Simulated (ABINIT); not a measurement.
# TiAu (P-6m2) in ABINIT: reference runs

How does TiAu come out in PBEsol? The cell is run as given.

All numbers are computed with ABINIT 10.8.3 (patched build); they aren't measurements. Logs are shortened: lines on timing, memory, paths and dates and some standing lists are left out, and cuts for length are marked. The log counts tension as positive stress, the text compression.

### 1 The crystal as given

The structure is hexagonal, space group P-6m2 (No. 187). The conventional cell has a = 2.986 Å, b = 2.986 Å, c = 4.554 Å, α = 90.00°, β = 90.00°, γ = 120.00°. Au (site symmetry -6m2) is surrounded by 6 Ti at 2.86 Å and 6 Au at 2.99 Å. Ti (site symmetry -6m2) is surrounded by 6 Au at 2.86 Å and 6 Ti at 2.99 Å.

Measurements of this composition are mostly on another form, of space group No. 51.

### 2 Single point, PBEsol

File run.abi:

```
# Pseudopotentials
pp_dirpath "./"
pseudos "Au.upf, Ti.upf"

# Structure
acell 5.6436215806 5.6436215805 8.6058467866
rprim
     1.0000000000     0.0000000000     0.0000000000
    -0.5000000000     0.8660254038     0.0000000000
     0.0000000000     0.0000000000     1.0000000000
ntypat 2
znucl 79 22
natom 2
typat 1 2
xred
     0.3333333333     0.6666666667     0.5000000000
     0.0000000000     0.0000000000     0.0000000000

# Plane-wave basis
ecut 42.0

# k points
kptopt 1
ngkpt 10 10 6
nshiftk 1
shiftk 0.0 0.0 0.0

# Exchange and correlation
ixc -116133

# Bands and occupations
nband 20
occopt 3
tsmear 0.00183747

# SCF cycle
nstep 100
tolvrs 1.0e-10

# Output
iomode 3
prtwf 0
prtden 0
prteig 0
prtebands 0
```

Potentials or basis: PseudoDojo NC SR PBEsol v0.4.1 standard.

Launch:

```sh
abinit run.abi > log 2>&1
```

run.abo:

```text
.Version 10.8.3 of ABINIT
 Symmetries : space group P-6 m 2 (#187); Bravais hP (primitive hexag.)
================================================================================
 Values of the parameters that define the memory need of the present run
     intxc =       0    ionmov =       0      iscf =       7    lmnmax =       7
     lnmax =       7     mgfft =      54  mpssoang =       4    mqgrid =    3001
     natom =       2  nloc_mem =       1    nspden =       1   nspinor =       1
    nsppol =       1      nsym =      12    n1xccc =    2501    ntypat =       2
    occopt =       3   xclevel =       2
       mpw =        3103          nfft =       69984          nkpt =          56
================================================================================
================================================================================

--------------------------------------------------------------------------------
------------- Echo of variables that govern the present computation ------------
--------------------------------------------------------------------------------
 -outvars: echo values of preprocessed input variables --------
            acell      5.6436215806E+00  5.6436215805E+00  8.6058467866E+00 Bohr
              amu      1.96966540E+02  4.78800000E+01
             ecut      4.20000000E+01 Hartree
                       outvar_i_n : Printing only first  50 k-points.
              ixc     -116133
                       outvar_i_n : Printing only first  50 k-points.
         kptrlatt       10    0    0      0   10    0      0    0    6
          kptrlen      5.16350807E+01
            natom           2
            nband          20
            ngfft          36      36      54
             nkpt          56
            nstep         100
             nsym          12
           ntypat           2
                       prtocc : prtvol=0, do not print more k-points.
           occopt           3
           prtden           0
        prtebands           0
           prteig           0
            prtwf           0
            rprim      1.0000000000E+00  0.0000000000E+00  0.0000000000E+00
                      -5.0000000000E-01  8.6602540380E-01  0.0000000000E+00
                       0.0000000000E+00  0.0000000000E+00  1.0000000000E+00
          spgroup         187
           tolvrs      1.00000000E-10
           tsmear      1.83747000E-03 Hartree
            typat      1  2
                       outvars : Printing only first  50 k-points.
           xangst     -1.3168461530E-10  1.7242426795E+00  2.2770089985E+00
                      -1.4932380862E-10  8.6212141106E-11  0.0000000000E+00
            xcart     -2.4884785791E-10  3.2583464389E+00  4.3029233933E+00
                      -2.8218110238E-10  1.6291733542E-10  0.0000000000E+00
             xred      3.3333333330E-01  6.6666666670E-01  5.0000000000E-01
                      -3.3333336091E-11  3.3333336091E-11  0.0000000000E+00
            znucl       79.00000   22.00000

================================================================================

 chkinp: Checking input parameters for consistency.

================================================================================
== DATASET  1 ==================================================================

--- !DatasetInfo
iteration_state: {dtset: 1, }
dimensions: {natom: 2, nkpt: 56, mband: 20, nsppol: 1, nspinor: 1, nspden: 1, mpw: 3103, }
cutoff_energies: {ecut:  42.0, pawecutdg:  -1.0, }
electrons: {nelect:   3.10000000E+01, charge:   0.00000000E+00, occopt:   3.00000000E+00, tsmear:   1.83747000E-03, }
meta: {optdriver: 0, ionmov: 0, optcell: 0, iscf: 7, paral_kgb: 0, }
...

 Real(R)+Recip(G) space primitive vectors, cartesian coordinates (Bohr,Bohr^-1):
 R(1)=  5.6436216  0.0000000  0.0000000  G(1)=  0.1771912  0.1023014  0.0000000
 R(2)= -2.8218108  4.8875197  0.0000000  G(2)=  0.0000000  0.2046028  0.0000000
 R(3)=  0.0000000  0.0000000  8.6058468  G(3)=  0.0000000  0.0000000  0.1162001
 Unit cell volume ucvol=  2.3737775E+02 bohr^3
 Angles (23,13,12)=  9.00000000E+01  9.00000000E+01  1.20000000E+02 degrees

 getcut: wavevector=  0.0000  0.0000  0.0000  ngfft=  36  36  54
         ecut(hartree)=     42.000   => boxcut(ratio)=   2.15085

--- Pseudopotential description ------------------------------------------------
- pspini: atom type   1  psp file is ./Au.upf
12 -116133 3 -1 1340                          pspcod,pspxc,lmax,lloc,mmax
     nproj     2     2     2     1

- pspini: atom type   2  psp file is ./Ti.upf
12 -116133 2 -1 1586                          pspcod,pspxc,lmax,lloc,mmax
     nproj     2     2     2     0

   1.45664316E+03                                ecore*ucvol(ha*bohr**3)
--------------------------------------------------------------------------------

================================================================================

--- !BeginCycle
iteration_state: {dtset: 1, }
solver: {iscf: 7, nstep: 100, nline: 4, wfoptalg: 0, }
tolerances: {tolvrs: 1.00E-10, }
...

     iter   Etot(hartree)      deltaE(h)  residm     vres2
 ETOT  1  -206.01425111794    -2.060E+02 2.560E-01 6.752E+03
 ETOT  2  -205.55947048846     4.548E-01 7.386E-02 1.439E+04
 ETOT  3  -206.68937695341    -1.130E+00 8.567E-02 4.214E+02
 ETOT  4  -206.72219913515    -3.282E-02 3.876E-02 1.639E+02
 ETOT  5  -206.73270007554    -1.050E-02 4.001E-03 2.818E+01
 ETOT  6  -206.73487084504    -2.171E-03 9.713E-03 2.098E-01
 ETOT  7  -206.73486631987     4.525E-06 6.312E-04 2.550E-01
 ETOT  8  -206.73488664707    -2.033E-05 8.845E-04 2.579E-03
 ETOT  9  -206.73488685229    -2.052E-07 7.312E-05 2.598E-06
 ETOT 10  -206.73488685294    -6.506E-10 1.116E-04 4.235E-07
 ETOT 11  -206.73488685301    -6.222E-11 4.848E-05 1.150E-09
 ETOT 12  -206.73488685301    -1.023E-12 3.948E-05 2.104E-10
 ETOT 13  -206.73488685301    -5.400E-13 3.689E-05 2.131E-12

 At SCF step   13       vres2   =  2.13E-12 < tolvrs=  1.00E-10 =>converged.

 Cartesian components of stress tensor (hartree/bohr^3)
  sigma(1 1)=  2.44947483E-04  sigma(3 2)=  0.00000000E+00
  sigma(2 2)=  2.44947483E-04  sigma(3 1)=  0.00000000E+00
  sigma(3 3)=  2.64549171E-04  sigma(2 1)= -2.66962116E-13

--- !ResultsGS
iteration_state: {dtset: 1, }
comment   : Summary of ground state results
lattice_vectors:
- [  5.6436216,   0.0000000,   0.0000000, ]
- [ -2.8218108,   4.8875197,   0.0000000, ]
- [  0.0000000,   0.0000000,   8.6058468, ]
lattice_lengths: [   5.64362,    5.64362,    8.60585, ]
lattice_angles: [ 90.000,  90.000, 120.000, ] # degrees, (23, 13, 12)
lattice_volume:   2.3737775E+02
convergence: {deltae: -5.400E-13, res2:  2.131E-12, residm:  3.689E-05, diffor: null, }
etotal    :  -2.06734887E+02
entropy   :   0.00000000E+00
fermie    :   4.12802486E-01
cartesian_stress_tensor: # hartree/bohr^3
- [  2.44947483E-04,  -2.66962116E-13,   0.00000000E+00, ]
- [ -2.66962116E-13,   2.44947483E-04,   0.00000000E+00, ]
- [  0.00000000E+00,   0.00000000E+00,   2.64549171E-04, ]
pressure_GPa:  -7.3988E+00
xred      :
- [  3.3333E-01,   6.6667E-01,   5.0000E-01, Au]
- [ -3.3333E-11,   3.3333E-11,   0.0000E+00, Ti]
cartesian_forces: # hartree/bohr
- [  2.44281856E-26,   9.87253367E-26,  -0.00000000E+00, ]
- [ -2.44281856E-26,  -9.87253367E-26,  -0.00000000E+00, ]
force_length_stats: {min:   1.01702647E-25, max:   1.01702647E-25, mean:   1.01702647E-25, }
...

 Integrated electronic density in atomic spheres:
 ------------------------------------------------
 Atom  Sphere_radius  Integrated_density
    1        2.00000         15.54910181
    2        2.00000          9.47393027
================================================================================

 ----iterations are completed or convergence reached----

 Mean square residual over all n,k,spin=   53.915E-09; max=  36.894E-06
 reduced coordinates (array xred) for    2 atoms
       0.333333333300      0.666666666700      0.500000000000
      -0.000000000033      0.000000000033      0.000000000000
 rms dE/dt=  4.7757E-25; max dE/dt=  1.1029E-24; dE/dt below (all hartree)
    1      -0.000000000000      0.000000000000      0.000000000000
    2       0.000000000000      0.000000000000      0.000000000000

 cartesian coordinates (angstrom) at end:
    1     -0.00000000013168     1.72424267953764     2.27700899845102
    2     -0.00000000014932     0.00000000008621     0.00000000000000

 cartesian forces (hartree/bohr) at end:
    1      0.00000000000000     0.00000000000000    -0.00000000000000
    2     -0.00000000000000    -0.00000000000000    -0.00000000000000
 frms,max,avg= 5.8718050E-26 9.8725337E-26   0.000E+00  0.000E+00  0.000E+00 h/b

 cartesian forces (eV/Angstrom) at end:
    1      0.00000000000000     0.00000000000000    -0.00000000000000
    2     -0.00000000000000    -0.00000000000000    -0.00000000000000
 frms,max,avg= 3.0194036E-24 5.0766609E-24   0.000E+00  0.000E+00  0.000E+00 e/A
 length scales=  5.643621580600  5.643621580500  8.605846786600 bohr
              =  2.986475925388  2.986475925335  4.554017996902 angstroms
 Fermi (or HOMO) energy (hartree) =   0.41280   Average Vxc (hartree)=  -0.46488
 Eigenvalues (hartree) for nkpt=  56  k points:
 kpt#   1, nband= 20, wtk=  0.00167, kpt=  0.0000  0.0000  0.0000 (reduced coord)
  -3.48915   -1.70123   -1.69529   -1.69529   -1.67502   -0.80977   -0.79627   -0.79627
   0.09520    0.18988    0.24074    0.24074    0.27598    0.27598    0.37841    0.41550
   0.44283    0.44283    0.49368    0.49368
      occupation numbers for kpt#   1
   2.00000    2.00000    2.00000    2.00000    2.00000    2.00000    2.00000    2.00000
   2.00000    2.00000    2.00000    2.00000    2.00000    2.00000    2.00000    0.37522
   0.00000    0.00000    0.00000    0.00000
 prteigrs : prtvol=0 or 1, do not print more k-points.

--- !EnergyTerms
iteration_state     : {dtset: 1, }
comment             : Components of total free energy in Hartree
kinetic             :  6.57661332066441E+01
hartree             :  4.19165586593755E+01
xc                  : -3.37252537633307E+01
Ewald energy        : -1.44195066731116E+02
psp_core            :  6.13639293363264E+00
local_psp           : -1.45495581404044E+02
non_local_psp       :  2.86294657647864E+00
internal            : -2.06733870522359E+02
'-kT*entropy'       : -1.01633064927048E-03
total_energy        : -2.06734886853009E+02
total_energy_eV     : -5.62554285667640E+03
band_energy         : -2.12955430845594E+01
...

 Cartesian components of stress tensor (hartree/bohr^3)
  sigma(1 1)=  2.44947483E-04  sigma(3 2)=  0.00000000E+00
  sigma(2 2)=  2.44947483E-04  sigma(3 1)=  0.00000000E+00
  sigma(3 3)=  2.64549171E-04  sigma(2 1)= -2.66962116E-13

-Cartesian components of stress tensor (GPa)         [Pressure= -7.3988E+00 GPa]
- sigma(1 1)=  7.20660377E+00  sigma(3 2)=  0.00000000E+00
- sigma(2 2)=  7.20660377E+00  sigma(3 1)=  0.00000000E+00
- sigma(3 3)=  7.78330532E+00  sigma(2 1)= -7.85429662E-09

== END DATASET(S) ==============================================================
================================================================================

 -outvars: echo values of variables after computation  --------
            acell      5.6436215806E+00  5.6436215805E+00  8.6058467866E+00 Bohr
           etotal     -2.0673488685E+02
            fcart      2.4428185600E-26  9.8725336722E-26 -0.0000000000E+00
                      -2.4428185600E-26 -9.8725336722E-26 -0.0000000000E+00
            rprim      1.0000000000E+00  0.0000000000E+00  0.0000000000E+00
                      -5.0000000000E-01  8.6602540380E-01  0.0000000000E+00
                       0.0000000000E+00  0.0000000000E+00  1.0000000000E+00
           strten      2.4494748343E-04  2.4494748341E-04  2.6454917074E-04
                       0.0000000000E+00  0.0000000000E+00 -2.6696211594E-13
           xangst     -1.3168461530E-10  1.7242426795E+00  2.2770089985E+00
                      -1.4932380862E-10  8.6212141106E-11  0.0000000000E+00
             xred      3.3333333330E-01  6.6666666670E-01  5.0000000000E-01
                      -3.3333336091E-11  3.3333336091E-11  0.0000000000E+00
 Calculation completed.
```

Run time: 2.2 min. Hardware: 1 thread of Arm Neoverse V2, shared host; peak memory 0.12 GiB.

Results:

* Free energy: -5625.5429 eV
* Pressure: -7.4 GPa
* Band gap on the k mesh: none (metal or under the smearing width)
* Valence electrons inside the program's atomic spheres: Au 15.55; Ti 9.47

(Continued in part 2 of 2.)
